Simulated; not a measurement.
**BaSn2 (P-3m1): equation of state with a fit in Python**

Aim: an equation of state with a fit, for BaSn2 (P-3m1), run from a script.

Computed with an electronic-structure code, driven from Python. Level of theory: DFT PBEsol, plane waves, PAW.

## 1. The structure

Symmetry: P-3m1, No. 164, trigonal system. The conventional cell has a = 4.652 Å, b = 4.652 Å, c = 5.546 Å, α = 90.00°, β = 90.00°, γ = 120.00°. Ba (site symmetry -3m) is surrounded by 6 Sn at 3.47 Å. Around Sn (site symmetry 3m) lie 3 Sn at 2.92 Å and 3 Ba at 3.47 Å.

No structure file is read: the coordinates are typed or built in the script.

## 2. Script

Contents of eos_basn2.py:

```python
# -*- coding: utf-8 -*-
from dataclasses import dataclass

import dft as az
import numpy as np


@dataclass(frozen=True)
class Options:
    functional: str = "PBEsol"
    occupations: str = "Fermi-Dirac"
    sigma: float = 0.15
    ecut: int = 500
    kgrid: tuple[int, ...] = (8, 8, 6)


settings = Options()

VECTORS = np.array([
    [4.652, 0.0, 0.0],
    [-2.326, 4.02875018, 0.0],
    [0.0, 0.0, 5.546],
])
SITES = [
    ("Ba", [0.0, 0.0, 0.5]),
    ("Sn", [2 / 3, 1 / 3, 0.89694]),
    ("Sn", [1 / 3, 2 / 3, 0.10306]),
]


def build(cell):
    crystal = az.Crystal(lattice=az.Lattice.of(cell))
    for symbol, position in SITES:
        crystal = crystal.atom(symbol, position)
    return crystal

volumes, energies, pressures = [], [], []
for scale in np.linspace(0.92, 1.08, 7):
    cell = VECTORS * scale ** (1 / 3)
    base = (
        build(cell).calculation()
        .functional(settings.functional)
        .occupations(settings.occupations, width=settings.sigma)
        .basis(settings.ecut)
        .kpoints(*settings.kgrid)
        .stress()
    )
    rep = base.run(threads=1, backend="cpu").report
    volumes.append(abs(np.linalg.det(cell)) / len(SITES))
    energies.append(rep["free_energy_ev"] / len(SITES))
    pressures.append(np.trace(rep["stress_gpa"]) / 3)
    print(f"V = {volumes[-1]:8.4f} A^3/atom  F = {energies[-1]:.5f} eV/atom  P = {pressures[-1]:8.3f} GPa")

x = np.array(volumes) ** (-2 / 3)
poly = np.polynomial.Polynomial.fit(x, energies, 3).convert()
roots = poly.deriv().roots()
x0 = min((r.real for r in roots if abs(r.imag) < 1e-9 and poly.deriv(2)(r.real) > 0), key=lambda r: abs(r - x.mean()))
v0 = x0 ** -1.5
b0 = 4 / 9 * poly.deriv(2)(x0) * v0 ** (-7 / 3) * 160.21766
b1 = 4 + 2 / 3 * x0 * poly.deriv(3)(x0) / poly.deriv(2)(x0)
print(f"V0 = {v0:.4f} A^3/atom, B0 = {b0:.1f} GPa, dB/dP = {b1:.2f}")
```

## 3. The input behind the calls

The package turns the script's settings into the engine's input (first run):

```yaml
crystal:
  lattice:
    - [4.524483219570119, 0.0, 0.0]
    - [-2.2622416097850593, 3.9183174086952053, 0.0]
    - [0.0, 0.0, 5.3939776302097755]
  atoms:
    - { symbol: Ba, position: [0.0, 0.0, 0.5] }
    - { symbol: Sn, position: [0.6666666666666666, 0.3333333333333333, 0.89694] }
    - { symbol: Sn, position: [0.3333333333333333, 0.6666666666666666, 0.10306] }
basis:
  ecutwfc: 500.0
kpoints:
  mp_grid:
    grid: [8, 8, 6]
hamiltonian:
  xc: pbesol
scf:
  occupations:
    method: fermi_dirac
    width: 0.15
output:
  stress: true
```

## 4. Running it

Command:

```console
$ python eos_basn2.py
```

What it wrote:

```text
V =  31.8755 A^3/atom  F = -5921.33051 eV/atom  P =    3.723 GPa
V =  32.7994 A^3/atom  F = -5921.34762 eV/atom  P =    2.249 GPa
V =  33.7233 A^3/atom  F = -5921.35684 eV/atom  P =    0.979 GPa
V =  34.6472 A^3/atom  F = -5921.35924 eV/atom  P =   -0.117 GPa
V =  35.5712 A^3/atom  F = -5921.35578 eV/atom  P =   -1.062 GPa
V =  36.4951 A^3/atom  F = -5921.34725 eV/atom  P =   -1.876 GPa
V =  37.4190 A^3/atom  F = -5921.33435 eV/atom  P =   -2.579 GPa
V0 = 34.5420 A^3/atom, B0 = 38.6 GPa, dB/dP = 4.53
```

Run time: 77 s. Hardware: 1 thread of Arm Neoverse V1, shared host; peak memory 0.53 GiB.

## 5. Inputs of later runs

The engine's inputs for some of the other runs:

Run 2, against run 1:

```diff
@@ -3,3 +3,3 @@
-    - [4.524483219570119, 0.0, 0.0]
-    - [-2.2622416097850593, 3.9183174086952053, 0.0]
-    - [0.0, 0.0, 5.3939776302097755]
+    - [4.567782340614824, 0.0, 0.0]
+    - [-2.283891170307412, 3.955815547496301, 0.0]
+    - [0.0, 0.0, 5.445597777525754]
```

Run 5, against run 1:

```diff
@@ -3,3 +3,3 @@
-    - [4.524483219570119, 0.0, 0.0]
-    - [-2.2622416097850593, 3.9183174086952053, 0.0]
-    - [0.0, 0.0, 5.3939776302097755]
+    - [4.692988896140151, 0.0, 0.0]
+    - [-2.3464944480700756, 4.064247605344505, 0.0]
+    - [0.0, 0.0, 5.594865953996836]
```

Run 6, against run 1:

```diff
@@ -3,3 +3,3 @@
-    - [4.524483219570119, 0.0, 0.0]
-    - [-2.2622416097850593, 3.9183174086952053, 0.0]
-    - [0.0, 0.0, 5.3939776302097755]
+    - [4.733274033057424, 0.0, 0.0]
+    - [-2.366637016528712, 4.099135557323608, 0.0]
+    - [0.0, 0.0, 5.642892903554702]
```

## 6. The runs side by side

One row for each of the 7 runs:

| run | volume (Å³/atom) | energy from run 4 (meV/atom) | pressure (GPa) | SCF cycles | CPU time (s) |
| --- | --- | --- | --- | --- | --- |
| 1 | 31.875 | 28.74 | 3.72 | 7 | 9.6 |
| 2 | 32.799 | 11.62 | 2.25 | 7 | 9.5 |
| 3 | 33.723 | 2.41 | 0.98 | 8 | 11 |
| 4 | 34.647 | 0.00 | -0.12 | 8 | 11 |
| 5 | 35.571 | 3.46 | -1.06 | 8 | 11 |
| 6 | 36.495 | 11.99 | -1.88 | 8 | 12 |
| 7 | 37.419 | 24.89 | -2.58 | 8 | 12 |

Energies are free energies F = E - TS of the smeared occupations. 

## 7. Outcome

```
                      quantity           value
                 runs compared               7
               range of energy  28.74 meV/atom
lowest point, volume (Å³/atom)          34.647
      equilibrium volume (fit)   34.54 Å³/atom
            bulk modulus (fit)          39 GPa
```

**Reading.** A third-order Birch-Murnaghan fit through the 7 points has its minimum at 34.54 Å³ an atom, 0.3 % below the typed cell, with a bulk modulus of 39 GPa and dB/dP = 4.5. From that minimum the energy rises by 28.8 meV an atom on the compressed side and 24.9 meV on the expanded side. Shape and fractional positions are held along the curve, so the bulk modulus is an upper value where they are free to relax, by a factor of two or more in layered or hydrogen-bonded cells. The smearing is wide enough that free energy and stress hold a thermal part of the electrons. Pressure is positive in compression.
